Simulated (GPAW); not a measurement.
The system is TiSe2.

```
CELL_PARAMETERS angstrom
3.53600 0.00000 0.00000
-1.76800 3.06227 0.00000
0.00000 0.00000 6.00400
ATOMIC_POSITIONS crystal
Se 0.66667 0.33333 0.74480
Se 0.33333 0.66667 0.25520
Ti 0.00000 0.00000 0.00000
```

- Program: GPAW 26.7.0
- Task: relaxation of cell and atoms
- Functional: PBE
- Dispersion: D4
- Potentials or basis: GPAW PAW data sets (gpaw-data 1.2.1)
- Cutoff: 600 eV
- Basis: pw
- k mesh: 6 × 6 × 3
- Occupations: fermi-dirac, width 0.05 eV
- Spin: no spin polarisation

At the start: pressure -0.9 GPa; volume 21.67 Å³/atom.

**Question.** How do energy, volume and symmetry change on relaxing?

**Answer.** Over 26 steps the energy falls by 2.6 meV/atom and the volume is 20.97 Å³/atom (-3.2 %); space group P-3m1 (No. 164, to 0.05 Å).

Step by step:
```csv
step,energy change (eV),largest force (eV/Å),pressure (GPa),volume (Å³)
1,0.0000,0.1232,-0.95,65.01
2,-0.0010,0.1178,-0.90,64.93
3,-0.0028,0.1071,-0.82,64.77
4,-0.0050,0.0913,-0.69,64.53
5,-0.0068,0.0713,-0.53,64.24
6,-0.0081,0.0477,-0.35,63.90
7,-0.0085,0.0221,-0.14,63.53
8,-0.0078,0.0025,0.07,63.16
9,-0.0078,0.0022,0.07,63.16
10,-0.0078,0.0017,0.07,63.16
11,-0.0079,0.0009,0.06,63.17
12,-0.0080,0.0001,0.05,63.17
13,-0.0080,0.0012,0.05,63.18
14,-0.0081,0.0025,0.04,63.19
15,-0.0082,0.0040,0.03,63.19
16,-0.0082,0.0056,0.01,63.20
17,-0.0083,0.0074,0.00,63.21
18,-0.0084,0.0092,-0.02,63.22
19,-0.0085,0.0109,-0.04,63.23
20,-0.0085,0.0124,-0.06,63.23
21,-0.0085,0.0131,-0.08,63.22
22,-0.0085,0.0130,-0.10,63.20
23,-0.0084,0.0119,-0.10,63.16
24,-0.0083,0.0097,-0.08,63.09
25,-0.0080,0.0062,-0.05,63.01
26,-0.0078,0.0010,-0.01,62.90
```

Final structure:
```
CELL_PARAMETERS angstrom
3.49647 -0.00001 0.00000
-1.74824 3.02803 0.00000
0.00000 0.00000 5.94120
ATOMIC_POSITIONS crystal
Se 0.66667 0.33333 0.73856
Se 0.33333 0.66667 0.26144
Ti 0.00000 0.00000 0.00000
```

Caveat: the real-space grid changes only in steps as the cell moves.

Time and hardware: the PBE+D4 cell relaxation behind this (3 atoms in its input) needed 8.3 min of wall time on one thread of Intel Xeon Platinum 8259CL (Skylake/Cascade Lake). The host was shared with other jobs, which can slow a run.
